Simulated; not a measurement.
# Run times of several calculations on K2Si3SnO9

Cell: 30 atoms, space group P6_3/m, a = 6.860 Å, b = 6.860 Å, c = 10.120 Å, α = 90.00°, β = 90.00°, γ = 120.00°.

All runs are DFT with the program on 1 thread of Arm Neoverse V2 (aarch64; 8 cores open to the job, memory cap 3.0 GiB, no GPU), a shared host.

Task: Rank the runs by wall time, shortest first.
A. single point at relaxed positions, r2SCAN, 500 eV, 4×4×3 k-points, smearing 0.02 eV
B. relaxation of the ions, PBE, 420 eV, 4×4×3 k-points, smearing 0.02 eV
C. single point, PBE, 420 eV, 4×4×3 k-points, smearing 0.02 eV

Result: C (36 s, 0.89 GiB), A (76 s, 1.8 GiB), B (2.7 min, 0.88 GiB).
